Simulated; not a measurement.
**Settings compared: Rb₂HgO₂**

Launch command:

```bash
dft run input.yaml --threads 1 --pin off --max-ram 2560MiB --backend cpu --events-out ev --progress --plain --runs-dir out
```

The input file (plane waves):

```yaml
crystal:
  lattice:
    - [0.0, 4.129684, 0.0]
    - [4.129684, 0.0, 0.0]
    - [2.064842, 2.064842, -7.094457]
  atoms:
    - { symbol: O, position: [0.138, 0.138, 0.724] }
    - { symbol: O, position: [0.862, 0.862, 0.276] }
    - { symbol: Rb, position: [0.338, 0.338, 0.324] }
    - { symbol: Rb, position: [0.662, 0.662, 0.676] }
    - { symbol: Hg, position: [0.0, 0.0, 0.0] }
  symmetry: { tolerance: 0.0003 }
kpoints:
  mp_grid: { grid: [5, 5, 5], shift: [0, 0, 0] }
magnetization:
  spin_polarized: false
scf:
  occupations: { method: fermi_dirac }
hamiltonian:
  pseudopotentials: { kind: paw }
  xc: pbe
basis:
  ecutwfc: 420
output:
  forces: true
  stress: true
  eigenvalues: true
  write_density: true
  write_potential: true
  elf: true
  volumetric_format: npy
```

Origin of the cell: a database entry, scaled a little.

The smearing width isn't typed, so it takes its default of 0.1 eV.

Output of this run (shortened):

```
SCF iter   1: F=—  HF=-21483.233980 eV  Δρ=9.68e-4  dr2=2.24e-4
SCF iter   2: F=—  HF=-21483.237658 eV  Δρ=6.08e-4  dr2=1.60e-4
SCF iter   3: F=—  HF=-21483.237991 eV  Δρ=3.42e-4  dr2=9.19e-5
SCF iter   4: F=—  HF=-21483.237898 eV  Δρ=5.88e-5  dr2=2.68e-6
SCF iter   5: F=—  HF=-21483.237901 eV  Δρ=3.03e-5  dr2=9.73e-7
SCF iter   6: F=-21483.237901 eV  HF=-21483.237901 eV  Δρ=4.24e-6  dr2=2.44e-8
SCF 1 converged in 6 iterations: F = -21483.237901 eV  dr2 = 2.44e-8
SCF converged after 6 iterations
Free energy (F): -21483.237901 eV
Harris-Foulkes:  -21483.237901 eV  (|F-HF|=3.39e-9)
Internal energy: -21483.237891 eV  (E = F + TS)
E sigma→0 (E₀):  -21483.237896 eV
Entropy (-TS):   -0.000010 eV (-0.002 meV/atom)
Fermi energy:    7.082927 eV
--- Per-component energies (eV) ---
  E_band       = -674.715714
  E_kinetic    = 1339.401167
  E_local      = -5642.523809  (includes V_loc(G=0)·N_el)
  E_nonlocal   = 513.829046
  E_hartree    = 2212.848027
  E_xc         = -631.571371
  E_vxc        = -727.430342  (∫ρ·V_xc dr)
  E_paw        = -15494.275542  (= ΣΔE_a)
  E_vpaw       = -583.688261  (= ΣTr[D̂ρ^β])
  E_aug_tail   = 0.005601  (compensation charges beyond the density's cutoff)
  E_ewald      = -3780.951011
  E_smearing   = -0.000010  (= −TS)
  Σ components = -21483.237901   (vs F -21483.237901, Δ=0.00e0)
--- Forces (eV/Å), atoms counted from 1 ---
  atom   1  O      0.000000    -0.000000     0.403331
  atom   2  O      0.000000    -0.000000    -0.403331
  atom   3  Rb     0.000000     0.000000    -0.185768
  atom   4  Rb     0.000000     0.000000     0.185768
  atom   5  Hg    -0.000000     0.000000     0.000000
  max |Σ_I F_I| component: 0.0 eV/Å
--- Stress (GPa, compression-positive) ---
        1.674245       0.000000       0.000000
        0.000000       1.674245       0.000000
        0.000000       0.000000       3.372113
  P = ⅓ Tr σ = 2.2402 GPa (22.402 kbar)
```

The same input was run again with these changes:

1. `crystal.symmetry` { tolerance: 0.0003 } → { detect: false }; `kpoints.mp_grid.grid` [5, 5, 5] → [4, 4, 4]; `scf.algorithm` default → density_mixing
2. `basis.ecutrho_ratio` default → 6
3. `scf.n_extra_bands` default → 16
4. `kpoints.mp_grid.grid` [5, 5, 5] → [1, 1, 1]; `scf.max_iter` default → 50

| run | end | SCF iterations | P (GPa) | max force component (eV/Å) | moment (μB) | ΔE(σ→0) (meV/atom) |
| --- | --- | --- | --- | --- | --- | --- |
| base | converged | 6 | 2.24 | 0.403 | – | 0 |
| 1 | converged | 7 | 2.24 | 0.403 | – | 0.03 |
| 2 | converged | 6 | 2.24 | 0.403 | – | 0.00 |
| 3 | converged | 7 | 2.24 | 0.403 | – | 0.00 |
| 4 | converged | 8 | 6.34 | 0.791 | – | 421.77 |

Energies are compared only where functional, datasets, charge and starting cell are the same.

Not properties of the system: run 4 (one k-point for a small cell).

Caveats of the base run: no spin-orbit coupling, though heavy elements are present.

Time of the base run: 4.4 s of wall time on 1 CPU thread(s) of a shared host, from the program's own first density.
